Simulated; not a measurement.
# CoGe: the cost of one run

Computed with an electronic-structure code (DFT PBEsol, scalar-relativistic, plane waves, PAW, unless a step's input says otherwise).

2 further runs of the same task are left out: 2 set aside as unsound or not needed. Runs told in other sessions of the task aren't counted.

### Step 1. Starting point

It takes space group C2/m (No. 12, monoclinic). The conventional cell has a = 11.519 Å, b = 3.713 Å, c = 4.864 Å, α = 90.00°, β = 99.54°, γ = 90.00°. Around Co (site symmetry 2/m) lie 6 Ge at 2.37 to 2.42 Å and 4 Co at 2.43 to 2.55 Å. Co (site symmetry 2/m) has 6 Ge at 2.35 to 2.40 Å and 4 Co at 2.43 to 2.55 Å in its first shell of neighbours. Co (site symmetry m) has 6 Ge at 2.36 to 2.48 Å and 4 Co at 2.55 to 2.66 Å in its first shell of neighbours. Ge (site symmetry m) has 6 Co at 2.40 to 2.48 Å in its first shell of neighbours. Ge (site symmetry m) has 6 Co at 2.35 to 2.37 Å in its first shell of neighbours.

Structure file:

```
CELL_PARAMETERS angstrom
0.80134 0.00000 -4.79743
0.00000 3.71335 0.00000
11.51895 0.00000 -0.01204
ATOMIC_POSITIONS crystal
Co 0.00000 0.00000 0.00000
Co 0.00000 0.50000 0.50000
Co 0.50000 0.00000 0.00000
Co 0.50000 0.50000 0.50000
Co 0.32701 0.00000 0.80278
Co 0.32701 0.50000 0.30278
Co 0.67299 0.00000 0.19722
Co 0.67299 0.50000 0.69722
Ge 0.81894 0.00000 0.81663
Ge 0.81894 0.50000 0.31663
Ge 0.18106 0.00000 0.18337
Ge 0.18106 0.50000 0.68337
Ge 0.71857 0.00000 0.56957
Ge 0.71857 0.50000 0.06957
Ge 0.28143 0.00000 0.43043
Ge 0.28143 0.50000 0.93043
```

It goes back to an entry of the Materials Project, which need not be the stable form.

It is built from the cell relaxed beforehand with the same method (12.82 Å³/atom).

### Step 2. The reference cell

The cell is repeated 2 times, 16 atoms in all. The reference gives a free energy of -74776.6220 eV, pressure 0.03 GPa, largest force 0.016 eV/Å and gap on the mesh none (metal). It was computed beforehand with the settings of the runs below.

### Step 3. Setting up sliding across a plane

The cut lies on the cell's a–b face, a (1 0 0) plane of area 18.06 Å², between layers 0.79 Å apart (Ge below, Co above); the cell is 11.4 Å thick. Vector c is tilted by f times 0·a + 1·b (length 3.713 Å) with the atoms' Cartesian places fixed: one unrelaxed fault per cell.

### Step 4. At f = 0.200

Contents of input.yaml:

```yaml
crystal:
  lattice:
    - [0.8013369316, 0.0, -4.797427597]
    - [0.0, 3.7133534028, 0.0]
    - [11.5189459332, 0.7426706806, -0.0120448577]
  atoms:
    - { symbol: Co, position: [1.0, -0.10696, 0.5348] }
    - { symbol: Co, position: [1.0, 0.49304, 0.0348] }
    - { symbol: Co, position: [0.5, -0.10696, 0.5348] }
    - { symbol: Co, position: [0.5, 0.49304, 0.0348] }
    - { symbol: Co, position: [0.3270145249, -0.0675163388, 0.3375816938] }
    - { symbol: Co, position: [0.3270145249, 0.3324836612, 0.8375816938] }
    - { symbol: Co, position: [0.6729854751, -0.1464036612, 0.7320183062] }
    - { symbol: Co, position: [0.6729854751, 0.4535963388, 0.2320183062] }
    - { symbol: Ge, position: [0.8189384561, -0.0702863954, 0.3514319769] }
    - { symbol: Ge, position: [0.8189384561, 0.3297136046, 0.8514319769] }
    - { symbol: Ge, position: [0.1810615439, -0.1436336046, 0.7181680231] }
    - { symbol: Ge, position: [0.1810615439, 0.4563663954, 0.2181680231] }
    - { symbol: Ge, position: [0.7185659555, -0.020873852, 0.1043692598] }
    - { symbol: Ge, position: [0.7185659555, 0.379126148, 0.6043692598] }
    - { symbol: Ge, position: [0.2814340445, -0.193046148, 0.9652307402] }
    - { symbol: Ge, position: [0.2814340445, 0.406953852, 0.4652307402] }
basis:
  ecutwfc: 420
kpoints:
  mp_grid: { grid: [8, 10, 4] }
hamiltonian:
  xc: pbesol
scf:
  occupations: { method: gaussian, width: 0.15 }
output:
  forces: true
  stress: true
  eigenvalues: true
```

On the command line:

```bash
> dft run input.yaml --threads 2 --pin off --max-ram 5120MiB --backend cpu --events-out ev --progress --plain --runs-dir out
```

Q: Estimate wall time and peak memory on 2 threads of Intel Xeon 6975P-C (Granite Rapids), shared host.

About 2.3 min, with a peak of 3.3 GiB.
